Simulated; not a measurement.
(CH3)2Te on a (111) slab of Al (Fm-3m (No. 225)), 3 planes, outer planes Al (top) and Al (bottom), 1 a cell of 61.8 Å², relaxed and still whole (its atoms last):

```
CELL_PARAMETERS angstrom
8.44864 0.00000 0.00000
-4.22432 7.31673 0.00000
0.00000 0.00000 24.41076
ATOMIC_POSITIONS crystal
Al 0.22222 0.11111 0.32772
Al 0.22222 0.44444 0.32772
Al 0.22222 0.77778 0.32772
Al 0.55556 0.11111 0.32772
Al 0.55556 0.44444 0.32772
Al 0.55556 0.77778 0.32772
Al 0.88889 0.11111 0.32772
Al 0.88889 0.44444 0.32772
Al 0.88889 0.77778 0.32772
Al 0.44501 0.22229 0.42429
Al 0.44592 0.55588 0.42482
Al 0.44539 0.88988 0.42472
Al 0.77794 0.22258 0.42466
Al 0.77769 0.55480 0.42495
Al 0.78012 0.88951 0.42527
Al 0.10985 0.22000 0.42506
Al 0.11046 0.55541 0.42499
Al 0.10947 0.88915 0.42521
Al 0.66521 0.33235 0.52696
Al 0.66732 0.66717 0.52228
Al 0.66711 0.00069 0.52059
Al 0.00030 0.33486 0.52222
Al 0.00154 0.66798 0.52092
Al 0.00095 0.00158 0.52244
Al 0.33368 0.33423 0.52021
Al 0.33465 0.66788 0.52123
Al 0.33455 0.00141 0.52151
C 0.44135 0.32982 0.66619
Te 0.70864 0.38063 0.64092
C 0.65124 0.11160 0.66669
H 0.42745 0.31003 0.71061
H 0.43236 0.44985 0.65404
H 0.33873 0.20889 0.64412
H 0.63023 0.09843 0.71108
H 0.76972 0.09919 0.65502
H 0.52978 0.01075 0.64442
```

All numbers below come from DFT PBE+D3(BJ), scalar-relativistic, plane waves, PAW. Plane waves to 420 eV, a k mesh through Γ of 3×3×1 on the computed 36-atom cell and Gaussian smearing (0.10 eV); no spin polarisation. The cell repeats along c with a dipole correction in the vacuum.

It binds with 0.96 eV a molecule against the clean slab and the free molecule (no zero-point or thermal terms); its shortest contact is Te–Al 2.81 Å. Take first-order desorption with no barrier to adsorption, no reaction on the face and an assumed prefactor of 10^13 s⁻¹.

Task: How long does a molecule stay at 300 K?

Result: τ = ν⁻¹·exp(E/k_BT) with k_BT = 0.0259 eV: E/k_BT = 37.1, so τ ≈ 1×10^3 s. It outlasts a purge of seconds.

Task: Where does its peak lie in a desorption experiment heated at 2 K/s?

Result: The peak obeys E/(k_B·T_p²) = (ν/β)·exp(−E/k_BT_p). Solving gives T_p ≈ 352 K (E/k_BT_p = 31.6). An error of 0.1 eV in E moves it by about 37 K, and larger molecules have larger prefactors, which lowers it.

Task: Is this physisorption or chemisorption?

Result: The tightest contact, Te–Al 2.81 Å, is 1.08 times the sum of covalent radii, and deformation and lateral interaction add up to +0.02 eV. This is chemisorption.

The molecule may also break up before it leaves, which wasn't tried.

Wall-clock times, where recorded: PBE+D3(BJ) cell relaxation, 2.6 s on 2 threads; PBE+D3(BJ) single point (3 runs, 9 to 36 atoms), 7 to 28 s each on 4 threads; PBE+D3(BJ) relaxation (5 runs, 9 to 36 atoms), 14 s to 13 min each on 4 threads. They ran on various AMD EPYC and Intel Xeon processors. Launch command of the longest: `dft run input.yaml --threads 4 --pin off --max-ram 10240MiB --backend cpu --events-out ev --progress --plain --runs-dir out`. This isn't a like-for-like benchmark. The hosts were shared, and the program was a development build.
